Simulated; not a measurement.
# HgSe: energy and pressure over a range of volumes

An exercise on one series of results from a longer session: the logs are not shown, and one member is left open.

Computed with an electronic-structure code (DFT PBEsol, scalar-relativistic, unless a step's input says otherwise).

### The starting structure

It takes space group F-43m (No. 216, cubic). Conventional cell: a = 6.072 Å, b = 6.072 Å, c = 6.072 Å, α = 90.00°, β = 90.00°, γ = 90.00°. Hg (site symmetry -43m) has 4 Se at 2.63 Å as nearest neighbours. Around Se (site symmetry -43m) lie 4 Hg at 2.63 Å.

As a file:

```
CELL_PARAMETERS angstrom
0.00000 3.03600 3.03600
3.03600 0.00000 3.03600
3.03600 3.03600 0.00000
ATOMIC_POSITIONS crystal
Hg 0.00000 0.00000 0.00000
Se 0.75000 0.75000 0.75000
```

Atoms are numbered in the order of the input: Hg1, Se2.

Set-up of the first run:

File input.yaml:

```yaml
crystal:
  lattice:
    - [0.0, 2.9740234261, 2.9740234261]
    - [2.9740234261, 0.0, 2.9740234261]
    - [2.9740234261, 2.9740234261, 0.0]
  atoms:
    - { symbol: Hg, position: [0.0, 0.0, 0.0] }
    - { symbol: Se, position: [0.75, 0.75, 0.75] }
kpoints:
  mp_grid: { grid: [8, 8, 8] }
  band_path:
    path:
      - [0.0, 0.0, 0.0]
      - [-0.5, -0.5, 0.0]
      - [-0.375, -0.375, 0.25]
      - [-0.375, 0.0, 0.375]
      - [0.0, 0.0, 0.0]
      - [0.0, 0.0, 0.5]
      - [-0.5, -0.25, 0.25]
      - [-0.5, -0.5, 0.0]
    npoints: 5
scf:
  occupations: { method: fermi_dirac, width: 0.01 }
hamiltonian:
  xc: pbesol
  pseudopotentials: { kind: all_electron, lapw: { basis_error: 0.0005 } }
output:
  forces: true
  stress: true
  eigenvalues: true
```

The run is started by

```console
$ dft run input.yaml --threads 1 --pin off --max-ram 3072MiB --backend cpu --events-out ev --progress --plain --runs-dir out
```

Among the steps run: Volume × 0.94, LAPW; Volume × 0.94, PAW; Volume × 0.94, crystal datasets; Volume × 0.98, LAPW; Volume × 0.98, crystal datasets; Volume × 1.01, LAPW; Volume × 1.01, PAW; Volume × 1.01, crystal datasets; Volume × 1.04, LAPW.

One table of the session follows, with a row left open; its other results are not shown here.

It belongs to the step «Fits». 

| method | volume (Å³/atom) | pressure (GPa) |
| --- | --- | --- |
| LAPW | 26.305 | 6.00 |
| LAPW | 27.424 | 2.96 |
| LAPW | 28.264 | 1.11 |
| LAPW | 29.103 | -0.45 |
| PAW | 26.305 | 5.98 |
| PAW | 28.264 | ? |
| crystal datasets | 26.305 | 6.00 |
| crystal datasets | 27.424 | 2.96 |
| crystal datasets | 28.264 | 1.11 |

**Question.** Estimate the row for PAW, 28.264.

The run gave: pressure (GPa): 1.09. In the column «pressure (GPa)» it lies between LAPW, 29.103 (-0.45) and LAPW, 28.264 (1.11).

Caveats from the session: Warnings in the runs' records: gradients without spin orbit, crystal datasets made.

Run times: 9 timed runs behind this (inputs of 2 atoms) took 5.6 to 40 s of wall time each (median 9.8 s), on one thread of Arm Neoverse V1. The hosts were shared with other jobs. The program was a development build.
